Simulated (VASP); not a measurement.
# AlP, G0W0 on PBE: which settings are enough?

AlP, F-43m (no. 216), 2 atoms in the cell. PBE, GW; PAW potentials P_GW, Al_GW (PBE set). VASP 6.6.1.

Wanted: quasiparticle gap at the zone centre within 0.05 eV; correction of the gap between the band edges on the mesh within 0.05 eV.

GW scheme: G0W0; Iterations: 1.

Correction of the gap between the band edges on the mesh: the quasiparticle gap less the starting one, each between the band edges on the mesh, wherever they lie.

POSCAR:
```
AlP
1.0
    0.0000000000      2.7255000000      2.7255000000
    2.7255000000      0.0000000000      2.7255000000
    2.7255000000      2.7255000000      0.0000000000
P Al
1 1
Direct
    0.7500000000      0.7500000000      0.7500000000
    0.0000000000      0.0000000000      0.0000000000
```

The series start from Grid for exchange (PRECFOCK): Normal; Response cutoff (eV): 100; Band count (at most all that the basis holds): filled + 1.5 x plane waves under ENCUTGW; Orbital cutoff (eV): 300; k mesh: 4 4 4; Frequency points: 96; Groups of k points: 1. Each series keeps the choices made before it, and each single choice may use up half of a tolerance. Times cover all steps of a run.

## Grid for exchange (PRECFOCK)

| Grid for exchange (PRECFOCK) | Quasiparticle gap at the zone centre (eV) | Correction of the gap between the band edges on the mesh (eV) | Time (s) |
|---|---|---|---|
| Normal | 4.244 | 0.651 | 23 |
| Fast | 4.244 | 0.651 | 13 |
| Low | 4.244 | 0.651 | 13 |

Chosen: Low, the fastest of those that stay within half of the tolerance.

## Response cutoff (eV)

| Response cutoff (eV) | Quasiparticle gap at the zone centre (eV) | Correction of the gap between the band edges on the mesh (eV) | Time (s) |
|---|---|---|---|
| 50 | 4.091 | 0.394 | 8.1 |
| 100 | 4.244 | 0.651 | 13 |
| 150 | 4.285 | 0.755 | 24 |
| 200 (reference) | 4.298 | 0.796 | 43 |

Chosen: 200; the next looser run is off by more than half of the tolerance, so convergence isn't shown beyond this value.

## Band count (at most all that the basis holds)

| Band count (at most all that the basis holds) | Quasiparticle gap at the zone centre (eV) | Correction of the gap between the band edges on the mesh (eV) | Time (s) |
|---|---|---|---|
| filled + 0.15 x plane waves under ENCUTGW | 4.197 | 0.590 | 14 |
| filled + 0.4 x plane waves under ENCUTGW | 4.272 | 0.725 | 19 |
| filled + 0.8 x plane waves under ENCUTGW | 4.299 | 0.784 | 25 |
| filled + 1.5 x plane waves under ENCUTGW | 4.298 | 0.796 | 43 |
| filled + 2.0 x plane waves under ENCUTGW (reference) | 4.296 | 0.796 | 44 |

Chosen: filled + 0.8 x plane waves under ENCUTGW, the loosest value from which every tighter one stays within half of the tolerance.

## Orbital cutoff (eV)

| Orbital cutoff (eV) | Quasiparticle gap at the zone centre (eV) | Correction of the gap between the band edges on the mesh (eV) | Time (s) |
|---|---|---|---|
| 250 | 4.295 | 0.784 | 22 |
| 300 | 4.299 | 0.784 | 25 |
| 450 (reference) | 4.300 | 0.787 | 31 |

Chosen: 250.

## k mesh

| k mesh | Quasiparticle gap at the zone centre (eV) | Correction of the gap between the band edges on the mesh (eV) | Time (s) |
|---|---|---|---|
| 2 2 2 | 4.271 | 0.688 | 6.8 |
| 4 4 4 | 4.295 | 0.784 | 22 |
| 6 6 6 (reference) | 4.308 | 0.806 | 109 |

Chosen: 4 4 4.

## Frequency points

| Frequency points | Quasiparticle gap at the zone centre (eV) | Correction of the gap between the band edges on the mesh (eV) | Time (s) |
|---|---|---|---|
| 32 | 4.330 | 0.814 | 18 |
| 48 | 4.317 | 0.804 | 20 |
| 64 | 4.304 | 0.792 | 21 |
| 96 | 4.295 | 0.784 | 22 |
| 144 (reference) | 4.293 | 0.781 | 26 |

Chosen: 48.

## Groups of k points

| Groups of k points | Quasiparticle gap at the zone centre (eV) | Correction of the gap between the band edges on the mesh (eV) | Time (s) |
|---|---|---|---|
| 1 | 4.317 | 0.804 | 20 |
| 4 | 4.317 | 0.804 | 20 |

Chosen: 1; no other choice that stays within half of the tolerance saves 30 % of the time.

Also changed on the way: bands in all (NBANDS): 212.

A joint check of all choices isn't shown.

## The input

INCAR.step1:
```
ALGO = Normal
EDIFF = 1E-8
ENCUT = 250
GGA = PE
ISMEAR = 0
LASPH = True
LCHARG = False
LREAL = False
LWAVE = True
NELM = 150
PREC = Accurate
SIGMA = 0.05
```

INCAR.step2, as INCAR.step1 but for:
```
- ALGO = Normal
- NELM = 150
+ ALGO = Exact
+ ISTART = 1
+ LOPTICS = True
+ NBANDS = 212
+ NELM = 1
```

INCAR.step3:
```
ALGO = EVGW0
ENCUT = 250
ENCUTGW = 200
GGA = PE
ISMEAR = 0
ISTART = 1
LASPH = True
LCHARG = False
LREAL = False
LWAVE = False
NBANDS = 212
NBANDSGW = 8
NELMGW = 1
NOMEGA = 48
OMEGAMAX = 20
PREC = Accurate
PRECFOCK = Low
SIGMA = 0.05
```

KPOINTS:
```
k-points
0
Gamma
  4 4 4
```

Commands (each step's output is kept before the next begins):
```
cat potpaw_PBE.64/P_GW/POTCAR potpaw_PBE.64/Al_GW/POTCAR > POTCAR
cp INCAR.step1 INCAR
mpirun -np 4 vasp_std > vasp.out
cp INCAR.step2 INCAR
mpirun -np 4 vasp_std > vasp.out
cp INCAR.step3 INCAR
mpirun -np 4 vasp_std > vasp.out
```

The chosen input took VASP 6.6.1 20 s on 4 cores (Intel Xeon Platinum 8488C (Sapphire Rapids)), a shared host.

## An input that fails: LOPTICS left out

It runs to its end, but against the unchanged starting input it is off by 2.324 eV in the quasiparticle gap at the zone centre, 2.336 eV in the correction of the gap between the band edges on the mesh.

Changes against the starting input:
```
(step 2)
- LOPTICS = True
```
